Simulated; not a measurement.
**Equilibrium volume of ScAg by functional**

```yaml
crystal:
  lattice:
    - [3.41200, 0.00000, 0.00000]
    - [0.00000, 3.41200, 0.00000]
    - [0.00000, 0.00000, 3.41200]
  atoms:
    - { symbol: Sc, position: [0.50000, 0.50000, 0.50000] }
    - { symbol: Ag, position: [0.00000, 0.00000, 0.00000] }
```

Conventional cell: a = 3.412 Å, b = 3.412 Å, c = 3.412 Å, α = 90.00°, β = 90.00°, γ = 90.00°. Sc (atom 1) is surrounded by 8 Ag at 2.95 Å. Ag (atom 2) is surrounded by 8 Sc at 2.95 Å.

The cell is COD entry 1509537, as deposited and not checked against the literature; nothing was relaxed.

All-electron LAPW, scalar-relativistic.

Sampling and basis: a Γ-centred 10×10×10 k mesh, Fermi–Dirac smearing of 0.05 eV, basis error target 0.5 meV/atom, no spin polarisation.

With PBE, a Birch–Murnaghan fit over five volumes gives V0 = 20.34 Å³/atom, B0 = 80.8 GPa and B0′ = 4.53. At the listed cell (19.86 Å³/atom) the functionals give these pressures:

```tsv
functional	P (GPa)
PBE	2.02
LDA	-5.60
PBEsol	-2.17
r²SCAN	0.37
```

Taking the stiffness at this cell, B = B0 + B0′P = 90.0 GPa, to hold for all functionals, estimate each one's zero-pressure volume for this shape.

Murnaghan's form from the cell, V0 = V (1 − B0′P/B)^(−1/B0′), gives LDA 18.80, PBEsol 19.41, r²SCAN 19.94 Å³/atom, against 20.34 for PBE; in length, LDA -2.6 %, PBEsol -1.5 %, r²SCAN -0.6 % from PBE. Each functional's own stiffness differs, by 20 to 30 % at times, and the shifts of volume are uncertain by as much.

Run times: 8 timed runs behind this (inputs of 2 atoms) needed 13 to 29 s of wall time each (median 23 s), on one thread of Arm Neoverse V1 (where recorded). Some hosts were shared with other jobs. The program was a development build.
